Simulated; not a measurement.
This log comes from an electronic-structure code, run on MgO2 (Pa-3) from a database structure. Cell and atoms come from a relaxation with r2SCAN.

The cell given to it:
```cif
data_structure
_symmetry_space_group_name_H-M 'P 1'
_symmetry_Int_Tables_number 1
_cell_length_a 4.8340
_cell_length_b 4.8340
_cell_length_c 4.8340
_cell_angle_alpha 90.000
_cell_angle_beta 90.000
_cell_angle_gamma 90.000
_cell_volume 112.96
loop_
_atom_site_label
_atom_site_type_symbol
_atom_site_fract_x
_atom_site_fract_y
_atom_site_fract_z
_atom_site_occupancy
Mg1 Mg 0.00000 0.50000 0.50000 1
Mg2 Mg 0.50000 0.50000 0.00000 1
Mg3 Mg 0.50000 0.00000 0.50000 1
Mg4 Mg 0.00000 0.00000 0.00000 1
O1 O 0.41116 0.08884 0.91116 1
O2 O 0.08884 0.91116 0.41116 1
O3 O 0.91116 0.41116 0.08884 1
O4 O 0.58884 0.58884 0.58884 1
O5 O 0.41116 0.41116 0.41116 1
O6 O 0.08884 0.58884 0.91116 1
O7 O 0.91116 0.08884 0.58884 1
O8 O 0.58884 0.91116 0.08884 1
```

Main lines of the log:
```
Functional definition: r2SCAN
Crystal: 12 atoms, lattice volume = 112.958 Å³
Basis set: ecut = 500 eV, 2897 PW (Γ)
Bands: 56, of which v1, the nominal top of the filled ones, is band 44 counted from 1 (43 counted from 0)
Symmetry: 24 space group operations
k-points: 27 of 64 (irreducible under 4 space group operations, time reversal used)
preconditioner: auto → Resta (q_TF=auto, 2.617 Å⁻¹)  ε∞=3.3  [insulator: Δε(μ)=4.668 eV  ℏωp=26.1 eV]
SCF 1 converged in 8 iterations: F = -12255.933599 eV  dr2 = 1.13e-11
Free energy (F): -12255.933599 eV
Fermi energy:    6.583973 eV
--- Per-component energies (eV) ---
  E_band       = -1416.578193
  E_kinetic    = 1717.355179
  E_local      = -8047.394878
  E_nonlocal   = 763.879072
  E_hartree    = 2777.448832
  E_xc         = -698.505282
  E_vxc        = -1008.767371
  E_paw        = -2461.304413
  E_vpaw       = -462.529218
  E_vtau       = 65.972948
  E_ewald      = -6307.060072
  E_core_change = -0.360360
--- Dielectric response (ions clamped): 1 representative field direction + reference, on 27 of 64 k-points ---
  ε∞ (high-frequency dielectric tensor):
        2.848622     0.000000     0.000000
        0.000000     2.848622     0.000000
        0.000000     0.000000     2.848622
  Born effective charges Z* (e; rows j = field, columns β = displacement):
    site 0:
         2.04131   -0.19594   -0.11213
         0.11213    2.04131   -0.19594
         0.19594    0.11213    2.04131
    site 1:
         2.04131   -0.19594    0.11213
         0.11213    2.04131    0.19594
        -0.19594   -0.11213    2.04131
    site 2:
         2.04131    0.19594    0.11213
        -0.11213    2.04131   -0.19594
        -0.19594    0.11213    2.04131
    site 3:
         2.04131    0.19594   -0.11213
        -0.11213    2.04131    0.19594
         0.19594   -0.11213    2.04131
    site 4:
        -1.02066   -0.09302    0.05694
        -0.05694   -1.02066   -0.09302
         0.09302   -0.05694   -1.02066
    site 5:
        -1.02066   -0.09302   -0.05694
        -0.05694   -1.02066    0.09302
        -0.09302    0.05694   -1.02066
    site 6:
        -1.02066    0.09302   -0.05694
         0.05694   -1.02066   -0.09302
        -0.09302   -0.05694   -1.02066
    site 7:
        -1.02066    0.09302    0.05694
         0.05694   -1.02066    0.09302
         0.09302    0.05694   -1.02066
    site 8:
        -1.02066    0.09302    0.05694
         0.05694   -1.02066    0.09302
         0.09302    0.05694   -1.02066
    site 9:
        -1.02066    0.09302   -0.05694
         0.05694   -1.02066   -0.09302
        -0.09302   -0.05694   -1.02066
    site 10:
        -1.02066   -0.09302   -0.05694
        -0.05694   -1.02066    0.09302
        -0.09302    0.05694   -1.02066
    site 11:
        -1.02066   -0.09302    0.05694
        -0.05694   -1.02066   -0.09302
         0.09302   -0.05694   -1.02066
```

Problem. Write the input file that gave this output.

Solution.
```yaml
crystal:
  # lattice and atoms as above
kpoints:
  mp_grid: { grid: [4, 4, 4] }
hamiltonian:
  xc: r2scan
scf:
  occupations: { method: fixed }
dielectric: {}
```
The term E_vtau belongs to a meta-GGA, which reads the kinetic-energy density. A response with clamped ions alone is the dielectric block. Keys that aren't typed take their defaults; thresholds and the kind of smearing can't be read off these lines.

Wall time 10 s on 1 × NVIDIA H100 80GB HBM3 with 2 threads of AMD EPYC 7R13 Processor (Zen 3), on a shared host, load about 1.7 per core; peak host memory 2.3 GiB.

The values are computed, spin-unpolarised, and not measurements.

For a response run the program warns that the ground state's bands aren't all converged, so ε∞ carries an extra error.
